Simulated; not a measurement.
# A plane-wave run on PaO

input.yaml

```yaml
crystal:
  lattice:
    - [0.0, 2.43742, 2.43742]
    - [2.43742, 0.0, 2.43742]
    - [2.43742, 2.43742, 0.0]
  atoms:
    - { symbol: O, position: [0.0, 0.0, 0.0] }
    - { symbol: Pa, position: [0.5, 0.5, 0.5] }
  symmetry: { tolerance: 0.0003 }
kpoints:
  mp_grid: { grid: [12, 12, 12], shift: [0, 0, 0] }
  band_path:
    path:
      - [0.0, 0.0, 0.0]
      - [0.5, 0.0, 0.5]
      - [0.625, 0.25, 0.625]
      - [0.375, 0.375, 0.75]
      - [0.0, 0.0, 0.0]
      - [0.5, 0.5, 0.5]
      - [0.5, 0.25, 0.75]
      - [0.5, 0.0, 0.5]
    npoints: 8
magnetization:
  noncollinear: true
  spin_orbit: true
scf:
  occupations: { method: fermi_dirac, width: 0.0233 }
  lower_state_search: "off"
  max_iter: 200
hamiltonian:
  pseudopotentials: { kind: paw_fr }
  xc: r2scan
basis:
  ecutwfc: 500
  fft_grid_basis: typed
output:
  forces: true
  stress: true
  eigenvalues: true
  bader: true
  populations: true
  elf: true
  write_potential: true
  volumetric_format: npy
  dos:
    e_range: [-12, 8]
    de: 0.05
    projected: { site_lists: { O: [O], Pa: [Pa] } }
    method: { smearing: { sigma: 0.1, scheme: gaussian } }
checkpoint:
  read: saved_state
```

The saved state is an earlier solution for the same cell, perhaps on another mesh. The state carries no moments; the state need not be the lowest.

Output (shortened):

```
SCF iter   1: F=-14198.1850 eV  Δρ=2.13e-3  dr2=3.09e-4  dr2_τ=1.84e-3  dr2_m=0.00e0 (ungated)  |M|=0.00e0 ∫|m|=0.00e0 μB
SCF iter   2: F=-14198.1853 eV  Δρ=1.48e-3  dr2=1.65e-4  dr2_τ=1.30e-5  dr2_m=0.00e0 (ungated)  |M|=0.00e0 ∫|m|=0.00e0 μB
SCF iter   3: F=-14198.1854 eV  Δρ=1.08e-3  dr2=6.08e-5  dr2_τ=7.12e-6  dr2_m=0.00e0 (ungated)  |M|=0.00e0 ∫|m|=0.00e0 μB
SCF iter   4: F=-14198.1854 eV  Δρ=5.58e-4  dr2=3.56e-5  dr2_τ=1.55e-6  dr2_m=0.00e0 (ungated)  |M|=0.00e0 ∫|m|=0.00e0 μB
SCF iter   5: F=-14198.1854 eV  Δρ=1.83e-4  dr2=1.20e-5  dr2_τ=1.21e-7  dr2_m=0.00e0 (ungated)  |M|=0.00e0 ∫|m|=0.00e0 μB
SCF iter   6: F=-14198.1854 eV  Δρ=7.79e-5  dr2=1.84e-6  dr2_τ=1.05e-8  dr2_m=0.00e0 (ungated)  |M|=0.00e0 ∫|m|=0.00e0 μB
SCF iter   7: F=-14198.1854 eV  Δρ=1.09e-5  dr2=3.71e-8  dr2_τ=6.00e-10  dr2_m=0.00e0 (ungated)  |M|=0.00e0 ∫|m|=0.00e0 μB
SCF iter   1: F=-14198.1854 eV  Δρ=1.03e-5  dr2=3.14e-8  dr2_τ=5.71e-10  dr2_m=0.00e0 (ungated)  |M|=0.00e0 ∫|m|=0.00e0 μB
SCF iter   2: F=-14198.1854 eV  Δρ=4.49e-6  dr2=2.58e-9  dr2_τ=1.00e-10  dr2_m=0.00e0 (ungated)  |M|=0.00e0 ∫|m|=0.00e0 μB
Magnetization: |M| = 0.0000 μB,  M = (+0.0000, +0.0000, +0.0000) μB
Absolute magnetization: 0.0000 μB (∫|m|)
  site 0: m = (+0.0000, +0.0000, +0.0000) μB, |m| = 0.0000 μB  (R = 1.01 Å)
  site 1: m = (+0.0000, +0.0000, +0.0000) μB, |m| = 0.0000 μB  (R = 1.01 Å)
Free energy (F): -14198.1854 eV
Harris-Foulkes:  -14198.1854 eV  (|F-HF|=2.93e-9)
Internal energy: -14198.1763 eV  (E = F + TS)
E sigma→0 (E₀):  -14198.1809 eV
Entropy (-TS):   -0.0091 eV (-4.539 meV/atom)
Fermi energy:    21.2827 eV
--- Per-component energies (eV) ---
  E_band       = 99.4550
  E_kinetic    = 431.3085
  E_local      = -494.5342  (includes V_loc(G=0)·N_el)
  E_nonlocal   = 235.6545
  E_hartree    = 175.6999
  E_xc         = -294.9830
  E_vxc        = -301.9165  (∫ρ·V_xc dr)
  E_paw        = -12612.2636  (= ΣΔE_a)
  E_vpaw       = -139.1623  (= ΣTr[D̂ρ^β])
  E_aug_tail   = 0.0009  (compensation charges beyond the density's cutoff)
  E_vtau       = 16.7035  (kinetic-family band-sum trace: ∫τ·v_τ [+ j·A + Jᵃ·Aᵃ] dr)
  E_ewald      = -1639.2431
  E_core_change = 0.1837  (= ΣΔE_core)
  E_smearing   = -0.0091  (= −TS)
--- Stress (GPa, compression-positive) ---
        6.1930       0.0000       0.0000
        0.0000       6.1930       0.0000
        0.0000       0.0000       6.1930
  P = ⅓ Tr σ = 6.1930 GPa (61.930 kbar)
--- Löwdin populations: 2 sites ---
  site symbol       q [e]
     0      O      6.2987
     1     Pa     12.6551
  spilling = 0.0024 (of n_electrons = 19.0000)
--- Bader charges: 2 sites ---
  site symbol  charge [e]  shift [e]  m_x [muB]  m_y [muB]  m_z [muB]
     0      O     -1.4420     0.0000     0.0000     0.0000     0.0000
     1     Pa      1.4420     0.0000     0.0000     0.0000     0.0000
```

Origin: a database entry at a rescaled volume.

Timing: the run behind this (2 atoms in its input) took 44 s of wall time on 2 threads (processor not recorded). The program was a development build.
